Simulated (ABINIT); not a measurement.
# HgS (F-43m) in ABINIT: further runs

The runs below take HgS through band structure, equation of state, with PBE, BP86, PBE+D3, LDA-PZ, revPBE.

All numbers are computed with ABINIT 10.8.3 (patched build); they aren't measurements. Logs are shortened: lines on timing, memory, paths and dates and some standing lists are left out, and cuts for length are marked. The log counts tension as positive stress, the text compression.

## 1. Starting point

Symmetry: F-43m, No. 216, cubic system. Conventional cell: a = 5.852 Å, b = 5.852 Å, c = 5.852 Å, α = 90.00°, β = 90.00°, γ = 90.00°. Hg (site symmetry -43m) is surrounded by 4 S at 2.53 Å. S (site symmetry -43m) is surrounded by 4 Hg at 2.53 Å.

Measurements of this composition are mostly on another form, of space group No. 152.

## 2. Band structure, PBE

Contents of run.abi:

```
# Datasets: ground state, then fixed potential
ndtset 2

# Pseudopotentials
pp_dirpath "./"
pseudos "Hg.GGA_PBE-JTH.xml, S.GGA_PBE-JTH.xml"

# Structure
acell 7.8192648251 7.8192648251 7.8192648251
rprim
     0.0000000000     0.7071067812     0.7071067812
     0.7071067812     0.0000000000     0.7071067812
     0.7071067812     0.7071067812     0.0000000000
ntypat 2
znucl 80 16
natom 2
typat 1 2
xcart
     0.0000000000     0.0000000000     0.0000000000
     4.3887750000     4.3887750000     4.3887750000 Angstrom

# Plane-wave basis
ecut 20.0
pawecutdg 40.0

# Exchange and correlation
ixc 11

# Bands and occupations
occopt 3
tsmear 0.05 eV

# SCF cycle
nstep 100

# Output
iomode 3
prtwf 0
prteig 0
prtebands 0
enunit 2
prtden1 1

# Dataset 1
kptopt1 1
ngkpt1 8 8 8
nshiftk1 1
shiftk1 0.0 0.0 0.0
nband1 13
tolvrs1 1.0e-9

# Dataset 2: bands along G-X-W-K-G-L-U-W-L-K
iscf2 -2
getden2 1
nband2 17
nbdbuf2 2
tolwfr2 1.0e-12
kptopt2 -9
ndivsm2 5
prteig2 1
prtvol2 -3
kptbounds2
     0.0000000000     0.0000000000     0.0000000000
     0.5000000000     0.0000000000     0.5000000000
     0.5000000000     0.2500000000     0.7500000000
     0.3750000000     0.3750000000     0.7500000000
     0.0000000000     0.0000000000     0.0000000000
     0.5000000000     0.5000000000     0.5000000000
     0.6250000000     0.2500000000     0.6250000000
     0.5000000000     0.2500000000     0.7500000000
     0.5000000000     0.5000000000     0.5000000000
     0.3750000000     0.3750000000     0.7500000000
```

Potentials or basis: JTH PAW PBE v2.0.

Launch:

```console
abinit run.abi > log 2>&1
```

run.abo:

```text
.Version 10.8.3 of ABINIT
 DATASET    1 : space group F-4 3 m (#216); Bravais cF (face-center cubic)
================================================================================
 Values of the parameters that define the memory need for DATASET  1.
     intxc =       0    ionmov =       0      iscf =      17    lmnmax =      18
     lnmax =       6     mgfft =      32  mpssoang =       3    mqgrid =    3001
     natom =       2  nloc_mem =       2    nspden =       1   nspinor =       1
    nsppol =       1      nsym =      24    n1xccc =       1    ntypat =       2
    occopt =       3   xclevel =       2
       mpw =        1456          nfft =       32768          nkpt =          29
 PAW method is used; the additional fine FFT grid is defined by:
   mgfftf=        48    nfftf =    110592
================================================================================
================================================================================

 DATASET    2 : space group F-4 3 m (#216); Bravais cF (face-center cubic)
================================================================================
 Values of the parameters that define the memory need for DATASET  2.
     intxc =       0    ionmov =       0      iscf =      -2    lmnmax =      18
     lnmax =       6     mgfft =      32  mpssoang =       3    mqgrid =    3001
     natom =       2  nloc_mem =       2    nspden =       1   nspinor =       1
    nsppol =       1      nsym =      24    n1xccc =       1    ntypat =       2
    occopt =       3   xclevel =       2
       mpw =        1460          nfft =       32768          nkpt =          87
 PAW method is used; the additional fine FFT grid is defined by:
   mgfftf=        48    nfftf =    110592
================================================================================
================================================================================

--------------------------------------------------------------------------------
------------- Echo of variables that govern the present computation ------------
--------------------------------------------------------------------------------
 -outvars: echo values of preprocessed input variables --------
            acell      7.8192648251E+00  7.8192648251E+00  7.8192648251E+00 Bohr
              amu      2.00590000E+02  3.20660000E+01
             ecut      2.00000000E+01 Hartree
           enunit           2
           getden1          0
           getden2          1
             iscf1         17
             iscf2         -2
              ixc          11
           jdtset        1    2
           kptopt1          1
           kptopt2         -9
         kptrlatt        8    0    0      0    8    0      0    0    8
          kptrlen1     6.25541186E+01
          kptrlen2     3.00000000E+01
            natom           2
            nband1         13
            nband2         17
           nbdbuf1          0
           nbdbuf2          2
           ndtset           2
           ndivsm1          0
           ndivsm2          5
            ngfft          32      32      32
          ngfftdg          48      48      48
             nkpt1         29
             nkpt2         87
            nstep         100
             nsym          24
           ntypat           2
           occopt           3
        pawecutdg      4.00000000E+01 Hartree
         pawxcdev           0
        prtebands           0
           prteig1          0
           prteig2          1
           prtvol1          0
           prtvol2         -3
            prtwf           0
            rprim      0.0000000000E+00  7.0710678120E-01  7.0710678120E-01
                       7.0710678120E-01  0.0000000000E+00  7.0710678120E-01
                       7.0710678120E-01  7.0710678120E-01  0.0000000000E+00
           shiftk1     0.00000000E+00  0.00000000E+00  0.00000000E+00
           shiftk2     5.00000000E-01  5.00000000E-01  5.00000000E-01
          spgroup         216
           tolvrs1     1.00000000E-09
           tolvrs2     0.00000000E+00
           tolwfr1     0.00000000E+00
           tolwfr2     1.00000000E-12
           tsmear      1.83746611E-03 Hartree
            typat      1  2
           useylm           1
           xangst      0.0000000000E+00  0.0000000000E+00  0.0000000000E+00
                       4.3887749971E+00  4.3887749971E+00  4.3887749971E+00
            xcart      0.0000000000E+00  0.0000000000E+00  0.0000000000E+00
                       8.2935827727E+00  8.2935827727E+00  8.2935827727E+00
             xred      0.0000000000E+00  0.0000000000E+00  0.0000000000E+00
[... 272 lines left out ...]
  1.0502E-01  1.2163E-01  1.2163E-01  1.2163E-01  3.4217E-01  3.4217E-01
  3.4217E-01  4.8805E-01  5.4288E-01  5.4288E-01  6.0452E-01
 Non-SCF case, kpt    2 (  0.03571  0.00000  0.03571), residuals and eigenvalues=
  5.59E-13  7.86E-13  4.61E-13  9.36E-13  9.62E-13  7.17E-13  3.36E-13  7.89E-13
  3.97E-13  3.08E-13  4.78E-13  5.52E-13  4.30E-13  4.52E-13  6.79E-13  1.73E-11
  2.99E-08
[... 584 lines left out ...]
 Non-SCF case, kpt   86 (  0.38889  0.38889  0.72222), residuals and eigenvalues=
  9.53E-13  5.25E-13  9.99E-13  6.59E-13  5.50E-13  5.07E-13  7.17E-13  7.39E-13
  5.37E-13  6.42E-13  6.23E-13  9.48E-13  9.35E-13  8.54E-13  4.67E-13  2.82E-09
  1.81E-05
 -3.4116E-01 -1.3005E-01 -1.2159E-01 -1.1217E-01 -1.0352E-01 -8.4462E-02
 -6.5127E-02  1.6024E-02  5.5934E-02  2.4330E-01  3.0172E-01  4.1324E-01
  4.2712E-01  4.6266E-01  5.4606E-01  6.1880E-01  6.5826E-01
 Non-SCF case, kpt   87 (  0.37500  0.37500  0.75000), residuals and eigenvalues=
  7.61E-13  5.89E-13  8.76E-13  6.58E-13  4.93E-13  6.23E-13  7.31E-13  9.04E-13
  5.46E-13  3.63E-13  7.66E-13  5.69E-13  9.86E-13  9.71E-13  5.65E-13  4.58E-09
  1.26E-05
 -3.4074E-01 -1.3025E-01 -1.2049E-01 -1.1328E-01 -1.0308E-01 -8.2421E-02
 -6.6209E-02  1.5704E-02  5.2152E-02  2.4413E-01  2.9511E-01  4.2099E-01
  4.3517E-01  4.5841E-01  5.5027E-01  6.1738E-01  6.4605E-01

--- !ResultsGS
iteration_state: {dtset: 2, }
comment   : Summary of ground state results
lattice_vectors:
- [  0.0000000,   5.5290552,   5.5290552, ]
- [  5.5290552,   0.0000000,   5.5290552, ]
- [  5.5290552,   5.5290552,   0.0000000, ]
lattice_lengths: [   7.81926,    7.81926,    7.81926, ]
lattice_angles: [ 60.000,  60.000,  60.000, ] # degrees, (23, 13, 12)
lattice_volume:   3.3805142E+02
convergence: {deltae:  0.000E+00, res2:  0.000E+00, residm:  9.998E-13, diffor:  0.000E+00, }
etotal    :  -5.25524000E+01
entropy   :   0.00000000E+00
fermie    :   1.23738420E-01
cartesian_stress_tensor: null
pressure_GPa: null
xred      :
- [  0.0000E+00,   0.0000E+00,   0.0000E+00, Hg]
- [  7.5000E-01,   7.5000E-01,   7.5000E-01,  S]
cartesian_forces: null
force_length_stats: {min: null, max: null, mean: null, }
...

 Integrated electronic density in atomic spheres:
 ------------------------------------------------
 Atom  Sphere_radius  Integrated_density
    1        2.40020          9.97930340
    2        1.90380          3.53721516

================================================================================

 ----iterations are completed or convergence reached----

 Mean square residual over all n,k,spin=   67.777E-14; max=  99.984E-14
 reduced coordinates (array xred) for    2 atoms
       0.000000000000      0.000000000000      0.000000000000
       0.750000000000      0.750000000000      0.750000000000

 cartesian coordinates (angstrom) at end:
    1      0.00000000000000     0.00000000000000     0.00000000000000
    2      4.38877499709447     4.38877499709447     4.38877499709447
 length scales=  7.819264825100  7.819264825100  7.819264825100 bohr
              =  4.137776748651  4.137776748651  4.137776748651 angstroms
 Eigenvalues (hartree) for nkpt=  87  k points:
 kpt#   1, nband= 17, wtk=  1.00000, kpt=  0.0000  0.0000  0.0000 (reduced coord)
  -0.36668   -0.13942   -0.13942   -0.13942   -0.10596   -0.10596    0.10502    0.12163
   0.12163    0.12163    0.34217    0.34217    0.34217    0.48805    0.54288    0.54288
   0.60452
 kpt#   2, nband= 17, wtk=  1.00000, kpt=  0.0357  0.0000  0.0357 (reduced coord)
  -0.36636   -0.13946   -0.13920   -0.13920   -0.10607   -0.10589    0.09711    0.12034
   0.12034    0.12986    0.33877    0.34364    0.34364    0.49318    0.53520    0.54285
   0.60636
 kpt#   3, nband= 17, wtk=  1.00000, kpt=  0.0714  0.0000  0.0714 (reduced coord)
  -0.36543   -0.13957   -0.13854   -0.13854   -0.10638   -0.10568    0.08452    0.11661
   0.11661    0.14334    0.32987    0.34792    0.34792    0.50650    0.51838    0.54275
   0.61152
 kpt#   4, nband= 17, wtk=  1.00000, kpt=  0.1071  0.0000  0.1071 (reduced coord)
  -0.36392   -0.13970   -0.13745   -0.13745   -0.10686   -0.10534    0.07146    0.11077
   0.11077    0.15767    0.31800    0.35476    0.35476    0.49597    0.52900    0.54259
   0.61635
 kpt#   5, nband= 17, wtk=  1.00000, kpt=  0.1429  0.0000  0.1429 (reduced coord)
[... 316 lines left out ...]
  -0.34275   -0.13027   -0.12484   -0.11031   -0.10386   -0.08858   -0.06576    0.02778
   0.06547    0.23499    0.31589    0.39388    0.40743    0.48742    0.54452    0.59951
   0.64085
 kpt#  85, nband= 17, wtk=  1.00000, kpt=  0.4028  0.4028  0.6944 (reduced coord)
  -0.34186   -0.13006   -0.12309   -0.11123   -0.10377   -0.08686   -0.06457    0.02012
   0.06048    0.24050    0.30852    0.40268    0.41762    0.47372    0.54418    0.61187
   0.65838
 kpt#  86, nband= 17, wtk=  1.00000, kpt=  0.3889  0.3889  0.7222 (reduced coord)
  -0.34116   -0.13005   -0.12159   -0.11217   -0.10352   -0.08446   -0.06513    0.01602
   0.05593    0.24330    0.30172    0.41324    0.42712    0.46266    0.54606    0.61880
   0.65826
 kpt#  87, nband= 17, wtk=  1.00000, kpt=  0.3750  0.3750  0.7500 (reduced coord)
  -0.34074   -0.13025   -0.12049   -0.11328   -0.10308   -0.08242   -0.06621    0.01570
   0.05215    0.24413    0.29511    0.42099    0.43517    0.45841    0.55027    0.61738
   0.64605
 Eigenvalues (   eV  ) for nkpt=  87  k points:
 kpt#   1, nband= 17, wtk=  1.00000, kpt=  0.0000  0.0000  0.0000 (reduced coord)
  -9.97783   -3.79379   -3.79379   -3.79379   -2.88345   -2.88345    2.85777    3.30977
   3.30977    3.30977    9.31091    9.31091    9.31091   13.28042   14.77265   14.77265
  16.44972
 kpt#   2, nband= 17, wtk=  1.00000, kpt=  0.0357  0.0000  0.0357 (reduced coord)
  -9.96924   -3.79496   -3.78774   -3.78774   -2.88632   -2.88149    2.64255    3.27474
   3.27474    3.53367    9.21847    9.35088    9.35088   13.42020   14.56355   14.77181
  16.49980
 kpt#   3, nband= 17, wtk=  1.00000, kpt=  0.0714  0.0000  0.0714 (reduced coord)
  -9.94382   -3.79801   -3.76979   -3.76979   -2.89470   -2.87571    2.29984    3.17307
   3.17307    3.90061    8.97620    9.46732    9.46732   13.78244   14.10586   14.76908
  16.64023
 kpt#   4, nband= 17, wtk=  1.00000, kpt=  0.1071  0.0000  0.1071 (reduced coord)
  -9.90263   -3.80152   -3.74023   -3.74023   -2.90769   -2.86639    1.94462    3.01424
   3.01424    4.29034    8.65317    9.65345    9.65345   13.49608   14.39474   14.76472
  16.77163
 kpt#   5, nband= 17, wtk=  1.00000, kpt=  0.1429  0.0000  0.1429 (reduced coord)
[... 317 lines left out ...]
   1.78150    6.39442    8.59578   10.71799   11.08687   13.26341   14.81724   16.31361
  17.43854
 kpt#  85, nband= 17, wtk=  1.00000, kpt=  0.4028  0.4028  0.6944 (reduced coord)
  -9.30245   -3.53912   -3.34951   -3.02676   -2.82384   -2.36346   -1.75714    0.54736
   1.64580    6.54439    8.39530   10.95746   11.36392   12.89057   14.80777   16.64983
  17.91548
 kpt#  86, nband= 17, wtk=  1.00000, kpt=  0.3889  0.3889  0.7222 (reduced coord)
  -9.28345   -3.53877   -3.30856   -3.05239   -2.81683   -2.29831   -1.77221    0.43602
   1.52205    6.62063    8.21026   11.24496   11.62262   12.58967   14.85901   16.83839
  17.91217
 kpt#  87, nband= 17, wtk=  1.00000, kpt=  0.3750  0.3750  0.7500 (reduced coord)
  -9.27212   -3.54435   -3.27863   -3.08240   -2.80503   -2.24279   -1.80164    0.42734
   1.41912    6.64302    8.03024   11.45578   11.84149   12.47401   14.97349   16.79974
  17.57988

== END DATASET(S) ==============================================================
================================================================================

 -outvars: echo values of variables after computation  --------
            acell      7.8192648251E+00  7.8192648251E+00  7.8192648251E+00 Bohr
           etotal1    -5.2552399974E+01
            fcart1    -1.9784340831E-29  6.0874894865E-30  7.6093618581E-30
                       1.9784340831E-29 -6.0874894865E-30 -7.6093618581E-30
            rprim      0.0000000000E+00  7.0710678120E-01  7.0710678120E-01
                       7.0710678120E-01  0.0000000000E+00  7.0710678120E-01
                       7.0710678120E-01  7.0710678120E-01  0.0000000000E+00
           strten1    -1.4747168931E-04 -1.4747168931E-04 -1.4747168931E-04
                       0.0000000000E+00  0.0000000000E+00  0.0000000000E+00
           xangst      0.0000000000E+00  0.0000000000E+00  0.0000000000E+00
                       4.3887749971E+00  4.3887749971E+00  4.3887749971E+00
             xred      0.0000000000E+00  0.0000000000E+00  0.0000000000E+00
                       7.5000000000E-01  7.5000000000E-01  7.5000000000E-01
 Calculation completed.
```

Wall time 1.7 min (1 thread of Arm Neoverse V1, shared host); peak memory 0.13 GiB.

Results:

```
Free energy                                           : -1430.0237 eV
Pressure                                              : 4.3 GPa
Band gap on the k mesh                                : none (metal or under the smearing width)
Valence electrons inside the program's atomic spheres : Hg 9.98; S 3.54
```

Levels at the corners of the path, in eV from the Fermi level:
| point | band 7 | band 8 | band 9 | band 10 | band 11 | band 12 |
| --- | --- | --- | --- | --- | --- | --- |
| Γ | -0.51 | -0.06 | -0.06 | -0.06 | 5.94 | 5.94 |
| X | -4.92 | -2.40 | -2.40 | 3.17 | 3.37 | 8.49 |
| W | -5.22 | -2.88 | -2.39 | 3.77 | 5.26 | 6.71 |
| K | -5.17 | -2.94 | -1.95 | 3.28 | 4.66 | 8.09 |
| Γ | -0.51 | -0.06 | -0.06 | -0.06 | 5.94 | 5.94 |
| L | -5.58 | -1.04 | -1.04 | 1.54 | 6.68 | 6.68 |
| U | -5.17 | -2.94 | -1.95 | 3.28 | 4.66 | 8.09 |
| W | -5.22 | -2.88 | -2.39 | 3.77 | 5.26 | 6.71 |
| L | -5.58 | -1.04 | -1.04 | 1.54 | 6.68 | 6.68 |
| K | -5.17 | -2.94 | -1.95 | 3.28 | 4.66 | 8.09 |

Caveat: spin-orbit coupling is left out, which moves the levels of the heavy elements.

## 3. Band structure, BP86

Contents of run.abi:

```
ndtset 2

pp_dirpath "./"
pseudos "Hg.GGA_PBE-JTH.xml, S.GGA_PBE-JTH.xml"

acell 3*1.0 Angstrom
rprim
     0.0000000000     2.9258500000     2.9258500000
     2.9258500000     0.0000000000     2.9258500000
     2.9258500000     2.9258500000     0.0000000000
ntypat 2
znucl 80 16
natom 2
typat 1 2
xred
     0.0000000000     0.0000000000     0.0000000000
     0.7500000000     0.7500000000     0.7500000000

ecut 544.227725 eV
pawecutdg 40.0

ixc -106132

occopt 3
tsmear 0.05 eV

nstep 100

iomode 3
prtwf 0
prteig 0
prtebands 0
enunit 1
prtden1 1

kptopt1 1
ngkpt1 8 8 8
nshiftk1 1
shiftk1 0.0 0.0 0.0
nband1 13
tolvrs1 1.0e-9

iscf2 -2
getden2 1
nband2 17
nbdbuf2 2
tolwfr2 1.0e-12
kptopt2 -9
ndivsm2 8
prteig2 1
kptbounds2
     0.0000000000     0.0000000000     0.0000000000
     0.5000000000     0.0000000000     0.5000000000
     0.5000000000     0.2500000000     0.7500000000
     0.3750000000     0.3750000000     0.7500000000
     0.0000000000     0.0000000000     0.0000000000
     0.5000000000     0.5000000000     0.5000000000
     0.6250000000     0.2500000000     0.6250000000
     0.5000000000     0.2500000000     0.7500000000
     0.5000000000     0.5000000000     0.5000000000
     0.3750000000     0.3750000000     0.7500000000
```

Potentials or basis: JTH PAW PBE v2.0.

Launch:

```console
abinit run.abi > log 2>&1
```

Run time: 2.4 min. Hardware: 1 thread of Arm Neoverse V1, shared host; peak memory 0.16 GiB.

The run converged. Its results:

| Quantity | Value |
| --- | --- |
| Free energy | -1431.6057 eV |
| Pressure | 4.7 GPa |
| Band gap on the k mesh | none (metal or under the smearing width) |
| Valence electrons inside the program's atomic spheres | Hg 9.99; S 3.54 |

Levels at the corners of the path, in eV from the Fermi level:
```csv
point,band 5,band 6,band 7,band 8,band 9,band 10,band 11,band 12,band 13,band 14
Γ,-6.27,-6.27,-0.58,-0.06,-0.06,-0.06,5.92,5.92,5.92,9.88
X,-6.12,-5.85,-4.95,-2.39,-2.39,3.14,3.35,8.46,10.14,10.14
W,-6.33,-5.50,-5.23,-2.88,-2.39,3.73,5.25,6.67,7.83,10.50
K,-6.20,-5.64,-5.19,-2.94,-1.95,3.24,4.64,8.07,8.46,9.06
Γ,-6.27,-6.27,-0.58,-0.06,-0.06,-0.06,5.92,5.92,5.92,9.88
L,-6.20,-5.87,-5.59,-1.03,-1.03,1.50,6.67,6.67,6.86,10.13
U,-6.20,-5.64,-5.19,-2.94,-1.95,3.24,4.64,8.07,8.46,9.06
W,-6.33,-5.50,-5.23,-2.88,-2.39,3.73,5.25,6.67,7.83,10.50
L,-6.20,-5.87,-5.59,-1.03,-1.03,1.50,6.67,6.67,6.86,10.13
K,-6.20,-5.64,-5.19,-2.94,-1.95,3.24,4.64,8.07,8.46,9.06
```

Caveat: the PAW data sets were made with another functional, which shifts forces and pressure a little; spin-orbit coupling is left out, which moves the levels of the heavy elements.

(Part 1 of 2 ends here.)
